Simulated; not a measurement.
## A vibration from a frozen displacement in ZrPbO$_{3}$

Method: DFT PBEsol, scalar-relativistic, plane waves, PAW. Settings: plane waves to 420 eV, k-mesh 8×8×8 (Γ-centred), Gaussian smearing 0.05 eV. Spin–orbit coupling is left out, which matters for the heavy elements here. No spin polarisation. Energies are free energies at this smearing, counted from the undisturbed cell; pressure is positive in compression.

Zero of the scan (relaxed at this level; it needn't be the usual structure):

```
CELL_PARAMETERS angstrom
4.14129 0.00000 0.00000
0.00000 4.14129 0.00000
0.00000 0.00000 4.14129
ATOMIC_POSITIONS crystal
Zr 0.00000 0.00000 0.00000
Pb 0.50000 0.50000 0.50000
O 0.50000 0.00000 0.00000
O 0.00000 0.00000 0.50000
O 0.00000 0.50000 0.00000
```

Every Pb atom is moved by x along the Cartesian unit vector (0.000, -0.707, -0.707); the cell and all other atoms stay fixed. The cell's volume is 71.02 Å³; the moved atoms weigh 207.200 u together and the others 139.221 u. Some rows repeat others by symmetry and weren't run.

```csv
x (Å),ΔE (meV/cell),total force on the moved atoms along the move (eV/Å),pressure (GPa)
-0.3000,-18.87,-0.0182,1.1902
-0.2625,-17.35,-0.0600,0.9004
-0.2250,-14.60,-0.0841,0.6538
-0.1875,-11.23,-0.0933,0.4485
-0.1500,-7.76,-0.0899,0.2829
-0.1125,-4.62,-0.0764,0.1555
-0.0750,-2.13,-0.0552,0.0653
0.0000,0.00,0.0000,-0.0064
0.0750,-2.13,0.0552,0.0653
0.1125,-4.62,0.0764,0.1555
0.1500,-7.76,0.0899,0.2829
0.1875,-11.23,0.0933,0.4485
0.2250,-14.60,0.0841,0.6538
0.2625,-17.35,0.0600,0.9004
0.3000,-18.87,0.0182,1.1902
```

Problem. What frequency belongs to this motion?

Solution. The force constant is k = −dF/dx = -0.735 eV/Å², from the parabola through x = -0.0750, 0 and 0.0750. In every cell the moved atoms swing against the rest, so the mass is μ = m₁m₂/(m₁ + m₂) = 83.270 u, and ν̃ = 521.5 cm⁻¹ × √(|k|/μ) = 49i cm⁻¹. Steps this long are already anharmonic: the energies of the same points give k = -0.758 eV/Å², so the harmonic k is uncertain by that gap or more. The pattern needn't be a normal mode: ν̃² is then a weighted mean of the squared nonzero frequencies at the zone centre of this cell, taken without macroscopic field, so it lies between the lowest and the highest of them, and at least one of them is imaginary.

Problem. Where does the displacement stop?

Solution. Not within the scan: the energy still falls at its end, so along this line the minimum lies further out.

Cost: 8 of the runs behind this (PBEsol single point; inputs of 5 atoms) took 6.5 to 48 s of wall time each (median 34 s), on 1 to 2 threads of Intel Xeon at 2.5 GHz (Skylake/Cascade Lake). Launch command of the longest: `dft run input.yaml --threads 1 --pin off --max-ram 2560MiB --backend cpu --events-out ev --progress --plain --runs-dir out`. The hosts were shared, so the times are rough. The program was a development build.
